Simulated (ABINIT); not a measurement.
# BaO (Fm-3m) in ABINIT: notebook, part 2 of 2

ABINIT 10.8.3 (patched build). The steps go on from the part before.

### Step 5. Band structure, r2SCAN

File run.abi:

```
# Datasets: ground state, then fixed potential
ndtset 2

# Pseudopotentials
pp_dirpath "./"
pseudos "Ba.GGA_PBE-JTH.xml, O.GGA_PBE-JTH.xml"

# Structure
acell 7.3493098652 7.3493098652 7.3493098652
rprim
     0.0000000000     0.7071067812     0.7071067812
     0.7071067812     0.0000000000     0.7071067812
     0.7071067812     0.7071067812     0.0000000000
ntypat 2
znucl 56 8
natom 2
typat 1 2
xred
     0.0000000000     0.0000000000     0.0000000000
     0.5000000000     0.5000000000     0.5000000000

# Plane-wave basis
ecut 28.0
pawecutdg 50.0

# Exchange and correlation
ixc -497498
usekden 1
pawxcdev 0

# Bands and occupations
occopt 3
tsmear 0.05 eV

# SCF cycle
nstep 100

# Output
iomode 3
prtwf 0
prteig 0
prtebands 0
enunit 1
prtden1 1
prtkden1 1

# Dataset 1
kptopt1 1
ngkpt1 8 8 8
nshiftk1 1
shiftk1 0.0 0.0 0.0
nband1 12
tolvrs1 1.0e-7

# Dataset 2: bands along G-X-W-K-G-L-U-W-L-K
iscf2 -2
getden2 1
getkden2 1
nband2 18
nbdbuf2 4
tolwfr2 1.0e-11
kptopt2 -9
ndivsm2 8
prteig2 1
kptbounds2
     0.0000000000     0.0000000000     0.0000000000
     0.5000000000     0.0000000000     0.5000000000
     0.5000000000     0.2500000000     0.7500000000
     0.3750000000     0.3750000000     0.7500000000
     0.0000000000     0.0000000000     0.0000000000
     0.5000000000     0.5000000000     0.5000000000
     0.6250000000     0.2500000000     0.6250000000
     0.5000000000     0.2500000000     0.7500000000
     0.5000000000     0.5000000000     0.5000000000
     0.3750000000     0.3750000000     0.7500000000
```

Potentials or basis: JTH PAW PBE v2.0.

On the command line:

```console
abinit run.abi > log 2>&1
```

run.abo:

```text
.Version 10.8.3 of ABINIT
 DATASET    1 : space group Fm -3 m (#225); Bravais cF (face-center cubic)
================================================================================
 Values of the parameters that define the memory need for DATASET  1.
     intxc =       0    ionmov =       0      iscf =      17    lmnmax =      18
     lnmax =       6     mgfft =      36  mpssoang =       3    mqgrid =    3001
     natom =       2  nloc_mem =       2    nspden =       1   nspinor =       1
    nsppol =       1      nsym =      48    n1xccc =       1    ntypat =       2
    occopt =       3   xclevel =       2
       mpw =        2003          nfft =       46656          nkpt =          29
 PAW method is used; the additional fine FFT grid is defined by:
   mgfftf=        48    nfftf =    110592
================================================================================
================================================================================

 DATASET    2 : space group Fm -3 m (#225); Bravais cF (face-center cubic)
================================================================================
 Values of the parameters that define the memory need for DATASET  2.
     intxc =       0    ionmov =       0      iscf =      -2    lmnmax =      18
     lnmax =       6     mgfft =      36  mpssoang =       3    mqgrid =    3001
     natom =       2  nloc_mem =       2    nspden =       1   nspinor =       1
    nsppol =       1      nsym =      48    n1xccc =       1    ntypat =       2
    occopt =       3   xclevel =       2
       mpw =        2004          nfft =       46656          nkpt =         139
 PAW method is used; the additional fine FFT grid is defined by:
   mgfftf=        48    nfftf =    110592
[... 1356 lines left out ...]
  22.39303   22.39303
 kpt#   5, nband= 18, wtk=  1.00000, kpt=  0.0870  0.0000  0.0870 (reduced coord)
[... 525 lines left out ...]
   6.72996    8.91213   10.45785   11.05172   12.91329   14.97995   16.33335   18.58089
  18.84706   21.59060
 kpt# 137, nband= 18, wtk=  1.00000, kpt=  0.3929  0.3929  0.7143 (reduced coord)
 -23.93518  -14.15012   -9.57689   -8.81984   -8.75224    1.21715    1.40236    2.09932
   6.51015    9.06043   10.30602   11.22523   12.82214   15.01394   16.46502   18.77442
  18.80042   21.21347
 kpt# 138, nband= 18, wtk=  1.00000, kpt=  0.3839  0.3839  0.7321 (reduced coord)
 -23.93101  -14.12334   -9.64035   -8.84094   -8.77923    1.30021    1.47400    2.17051
   6.29968    9.22981   10.17434   11.39635   12.73821   15.06762   16.46550   18.74850
  18.92629   20.80364
 kpt# 139, nband= 18, wtk=  1.00000, kpt=  0.3750  0.3750  0.7500 (reduced coord)
 -23.92859  -14.10035   -9.68398   -8.85880   -8.80312    1.37988    1.54238    2.20783
   6.10253    9.41204   10.06384   11.55111   12.66766   15.15403   16.29954   18.81472
  18.87946   20.62184

== END DATASET(S) ==============================================================
================================================================================

 -outvars: echo values of variables after computation  --------
            acell      7.3493098652E+00  7.3493098652E+00  7.3493098652E+00 Bohr
           etotal1    -1.6371922442E+01
            fcart1    -0.0000000000E+00 -0.0000000000E+00 -0.0000000000E+00
                      -0.0000000000E+00 -0.0000000000E+00 -0.0000000000E+00
            rprim      0.0000000000E+00  7.0710678120E-01  7.0710678120E-01
                       7.0710678120E-01  0.0000000000E+00  7.0710678120E-01
                       7.0710678120E-01  7.0710678120E-01  0.0000000000E+00
           strten1    -1.0828020803E-04 -1.0828020803E-04 -1.0828020803E-04
                       0.0000000000E+00  0.0000000000E+00  0.0000000000E+00
           xangst      0.0000000000E+00  0.0000000000E+00  0.0000000000E+00
                       2.7499999982E+00  2.7499999982E+00  2.7499999982E+00
             xred      0.0000000000E+00  0.0000000000E+00  0.0000000000E+00
                       5.0000000000E-01  5.0000000000E-01  5.0000000000E-01
 Calculation completed.
```

Results:

| Property | Result |
| --- | --- |
| Free energy | -445.5027 eV |
| Pressure | 3.2 GPa |
| Band gap on the k mesh | 2.24 eV, direct |
| Band gap along the path | 2.24 eV, direct |
| Valence electrons inside the program's atomic spheres | Ba 6.52; O 4.53 |

Levels at the corners of the path, in eV from the valence-band top:
| point | band 5 | band 6 | band 7 | band 8 | band 9 | band 10 | band 11 | band 12 |
| --- | --- | --- | --- | --- | --- | --- | --- | --- |
| Γ | -10.72 | -0.44 | -0.44 | -0.44 | 4.25 | 5.11 | 5.11 | 5.11 |
| X | -11.34 | -0.22 | -0.22 | 0.00 | 2.24 | 6.66 | 9.64 | 10.08 |
| W | -10.81 | -1.43 | -0.23 | -0.23 | 4.98 | 4.98 | 7.53 | 10.37 |
| K | -11.17 | -0.99 | -0.82 | -0.16 | 3.74 | 7.05 | 7.70 | 9.18 |
| Γ | -10.72 | -0.44 | -0.44 | -0.44 | 4.25 | 5.11 | 5.11 | 5.11 |
| L | -10.84 | -2.05 | -1.60 | -1.60 | 5.34 | 7.72 | 7.72 | 8.78 |
| U | -11.17 | -0.99 | -0.82 | -0.16 | 3.74 | 7.05 | 7.70 | 9.18 |
| W | -10.81 | -1.43 | -0.23 | -0.23 | 4.98 | 4.98 | 7.53 | 10.37 |
| L | -10.84 | -2.05 | -1.60 | -1.60 | 5.34 | 7.72 | 7.72 | 8.78 |
| K | -11.17 | -0.99 | -0.82 | -0.16 | 3.74 | 7.05 | 7.70 | 9.18 |

Caveat: this set's barium file shifts pressures by 1.5 GPa and gaps by 0.1 eV against other sets; totals of a meta-GGA on PAW files have another zero than those of a GGA; the PAW data sets were made with another functional, which shifts forces and pressure a little; spin-orbit coupling is left out, which moves the levels of the heavy elements.

### Step 6. For comparison

An earlier run on the cell as given: functional PBE; potentials or basis JTH PAW PBE v2.0; cutoff 626 eV; k mesh 8 × 8 × 8; occupations fermi-dirac, width 0.05 eV; no spin polarisation.

- Pressure: 4.4 GPa
- Band gap on the k mesh: 1.92 eV, direct
- Valence electrons inside the program's atomic spheres: Ba 6.54; O 4.51

### Step 7. The runs side by side

| task | level | potentials or basis | cutoff (eV) | fine-grid cutoff | gap on the mesh (eV) | pressure (GPa) |
| --- | --- | --- | --- | --- | --- | --- |
| band structure | PBE | JTH PAW PBE v2.0 | 626 | 1224.51 eV | 1.92 | 4.4 |
| band structure | LDA | JTH PAW LDA v2.0 | 626 | 1224.51 eV | 1.78 | -1.5 |
| band structure | PBEsol | JTH PAW PBE v2.0 | 626 | 1224.51 eV | 1.81 | 1.0 |
| band structure | r2SCAN | JTH PAW PBE v2.0 | 762 | 1360.57 eV | 2.24 | 3.2 |
| single point | PBE | JTH PAW PBE v2.0 | 626 | 1224.51 eV | 1.92 | 4.4 |

Alike in all rows: no spin polarisation; cell as given; k mesh 8 × 8 × 8; smearing fermi-dirac 0.05 eV.

Caveats: this set's barium file shifts pressures by 1.5 GPa and gaps by 0.1 eV against other sets; spin-orbit coupling is left out, which moves the levels of the heavy elements; the PAW data sets were made with another functional, which shifts forces and pressure a little (some runs); totals of a meta-GGA on PAW files have another zero than those of a GGA (some runs).

Absolute energies hang on the potentials; compare differences alone.
